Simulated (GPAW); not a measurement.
The system is MgS (Niningerite).

```
S Mg
1.0
     0.00000    2.60165    2.60165
     2.60165    0.00000    2.60165
     2.60165    2.60165    0.00000
S Mg
1 1
Direct
  0.50000 0.50000 0.50000
  0.00000 0.00000 0.00000
```

- Program: GPAW 26.7.0
- Task: relaxation of cell and atoms
- Functional: PBEsol
- Dispersion: D3
- Potentials or basis: PAW data sets generated in the run's folder for this functional
- Cutoff: 800 eV
- Basis: pw
- k mesh: 9 × 9 × 9
- Occupations: fermi-dirac, width 0.05 eV
- Spin: no spin polarisation

At the start: pressure -2.1 GPa; volume 17.61 Å³/atom.

Question: Where does the relaxation end?

Answer: Over 3 steps the energy falls by 3.0 meV/atom and the volume is 17.13 Å³/atom (-2.7 %); space group Fm-3m (No. 225, to 0.05 Å).

The path:
| step | energy change (eV) | largest force (eV/Å) | pressure (GPa) | volume (Å³) |
| --- | --- | --- | --- | --- |
| 1 | 0.0000 | 0.0000 | -2.11 | 35.22 |
| 2 | -0.0021 | 0.0000 | -1.74 | 35.04 |
| 3 | -0.0061 | 0.0000 | 0.05 | 34.27 |

Final structure:
```
CELL_PARAMETERS angstrom
0.00000 2.57802 2.57802
2.57802 0.00000 2.57802
2.57802 2.57802 0.00000
ATOMIC_POSITIONS crystal
S 0.50000 0.50000 0.50000
Mg 0.00000 0.00000 0.00000
```

Caveat: the real-space grid changes only in steps as the cell moves.

Cost: the PBEsol+D3 cell relaxation behind this (2 atoms in its input) needed 52 s of wall time on one thread of Arm Neoverse V1. The host was shared with other jobs.
